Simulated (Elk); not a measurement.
## Moving the volume of the cell in Zn

```cif
data_structure
_symmetry_space_group_name_H-M 'Im-3m'
_symmetry_Int_Tables_number 229
_cell_length_a 3.1381
_cell_length_b 3.1381
_cell_length_c 3.1381
_cell_angle_alpha 90.000
_cell_angle_beta 90.000
_cell_angle_gamma 90.000
_cell_volume 30.90
loop_
_atom_site_label
_atom_site_type_symbol
_atom_site_symmetry_multiplicity
_atom_site_Wyckoff_symbol
_atom_site_fract_x
_atom_site_fract_y
_atom_site_fract_z
_atom_site_occupancy
Zn1 Zn 2 a 0.00000 0.00000 0.00000 1
```

This isn't the form of Zn at room conditions, which is hcp.

Kept alike: task band structure; functional PBEsol; k mesh 12 × 12 × 12; occupations fermi-dirac, width 0.05 eV; no spin polarisation. Program: Elk, all-electron APW+lo. The mesh is that of the run's cell of 1 atom. No spin-orbit coupling.

| volume of cell, f (times the cell shown) | free energy over the lowest row (meV/atom) |
| --- | --- |
| 0.85 | 23.73 |
| 0.9 | 0.00 |
| 0.95 | 1.57 |
| 1 | 21.55 |
| 1.05 | 53.60 |
| 1.1 | 94.27 |

The cell shown is the unstrained one; x, y and z are its Cartesian axes; atoms keep their fractions. For a metal such a mesh leaves the last digits unconverged.

Problem. What does the volume of the cell change here?

Solution. The free energy is lowest at 0.9, and 94.27 meV an atom higher at 1.1.

The free energy passes through a single smooth minimum, which probably lies between 0.9 and 0.95, since these two rows differ by only 1.57 meV/atom and the energy climbs on both sides. The cell shown is therefore expanded relative to the preferred volume of bcc Zn in this calculation, and would tend to contract. This suggests that its lattice parameter came from a different functional or setting, as PBEsol generally gives shorter lattice constants than PBE.

The shape of the curve reflects a familiar metallic balance. Compression raises the kinetic energy of the s and p electrons and increases the repulsion between filled d shells, while expansion weakens the cohesion supplied by the valence electrons. Because the repulsion grows faster at short range, the curve is stiffer on the compressed side and softens steadily towards 1.1.

A minimum under uniform scaling doesn't establish that the bcc lattice is mechanically stable, because shear or tetragonal distortion could still lower its energy.

Cost: 6 timed runs behind this (PBEsol band structure) took 6.4 to 6.6 s of wall time each (median 6.5 s), on 2 threads of Arm Neoverse V2. Launch command: `OMP_NUM_THREADS=2 elk`. The hosts were shared, so the times are rough.
